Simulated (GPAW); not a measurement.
HfS2:

```xyz
3
Lattice="3.6397 0.0000 0.0000 -1.8198 3.1520 0.0000 0.0000 0.0000 6.0556" Properties=species:S:1:pos:R:3 pbc="T T T"
Hf    0.0000    0.0000    0.0000
S     0.0000    2.1014    1.4294
S     1.8198    1.0507    4.6262
```

The cell is a database's computed one.

```yaml
Program: GPAW 26.7.0
Task: relaxation of cell and atoms
Functional: PBE
Dispersion: D4
Potentials_or_basis: GPAW PAW data sets (gpaw-data 1.2.1)
Cutoff: 600 eV
Basis: pw
k_mesh: 8 × 8 × 5
Occupations: fermi-dirac, width 0.05 eV
Spin: no spin polarisation
```

At the start: pressure 0.1 GPa; volume 23.16 Å³/atom.

**Question.** How do energy, volume and symmetry change on relaxing?

**Answer.** Over 21 steps the energy falls by 4.7 meV/atom and the volume is 22.11 Å³/atom (-4.5 %); space group P-3m1 (No. 164, to 0.05 Å).

Step by step:
```
step  energy change (eV)  largest force (eV/Å)  pressure (GPa)  volume (Å³)
   1              0.0000                0.2449            0.11        69.47
   2             -0.0012                0.2110           -0.04        69.48
   3             -0.0030                0.1507           -0.31        69.49
   4             -0.0045                0.0785           -0.60        69.45
   5             -0.0057                0.0140           -0.80        69.33
   6             -0.0066                0.0253           -0.83        69.11
   7             -0.0076                0.0332           -0.66        68.78
   8             -0.0086                0.0129           -0.34        68.38
   9             -0.0091                0.0284            0.10        67.92
  10             -0.0092                0.0619            0.45        67.49
  11             -0.0100                0.0610            0.54        67.17
  12             -0.0115                0.0171            0.29        67.01
  13             -0.0128                0.0457           -0.17        66.95
  14             -0.0136                0.0581           -0.38        66.81
  15             -0.0138                0.0073           -0.11        66.47
  16             -0.0138                0.0078           -0.10        66.46
  17             -0.0139                0.0085           -0.08        66.44
  18             -0.0139                0.0090           -0.05        66.41
  19             -0.0139                0.0085           -0.02        66.39
  20             -0.0139                0.0065            0.01        66.36
  21             -0.0140                0.0024            0.02        66.33
```

Final structure:
```
Hf S
1.0
     3.61842    0.00000    0.00000
    -1.80921    3.13365    0.00000
     0.00000    0.00000    5.84996
Hf S
1 2
Direct
  0.00000 0.00000 0.00000
  0.33333 0.66667 0.24860
  0.66667 0.33333 0.75140
```

Caveat: the real-space grid changes only in steps as the cell moves.

The PBE+D4 cell relaxation behind this (3 atoms in its input) took 22 min of wall time on one thread of Arm Neoverse V2. The host was shared with other jobs.
